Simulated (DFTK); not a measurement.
HgS: single point with PBEsol

The system is HgS.

```
CELL_PARAMETERS angstrom
0.00000 2.79076 2.79076
2.79076 0.00000 2.79076
2.79076 2.79076 0.00000
ATOMIC_POSITIONS crystal
Hg 0.00000 0.00000 0.00000
S 0.50000 0.50000 0.50000
```

Measurements of this composition are mostly on another form, of space group No. 152.

```
Program                      : DFTK 0.8.2
Task                         : single point
Functional                   : PBEsol
Potentials or basis          : dojo.nc.sr.pbesol.v0_4_1.standard.upf (PBEsol)
Cutoff                       : 1061 eV
k mesh                       : 8 × 8 × 8
Occupations                  : fermi-dirac, width 0.05 eV
Spin                         : no spin polarisation
Valence electrons            : Hg 20, S 6
SCF tolerance on the density : 1e-06
```

The pressure is -5.0 GPa and the band gap on the k mesh is none (metal or under the smearing width).

Levels at points of the mesh, in eV from the Fermi level:
```
             k point  band 10  band 11  band 12  band 13  band 14  band 15  band 16  band 17
  (0.00, 0.00, 0.00)    -6.16    -1.25    -1.25    -1.25    -0.99     9.44     9.44     9.44
 (-0.50, 0.00, 0.00)    -5.83    -4.85     0.11     0.11     3.01     4.67     5.49     5.49
(-0.50, -0.50, 0.00)    -5.16    -4.39    -2.48    -2.48    -1.73     6.54     8.83    10.40
```

Run time: 2.1 min on 1 thread of Intel(R) Xeon(R) 6975P-C (Granite Rapids), on a shared host, peak memory 1.8 GiB.

The run has no spin-orbit coupling, so splittings on Hg are missing.
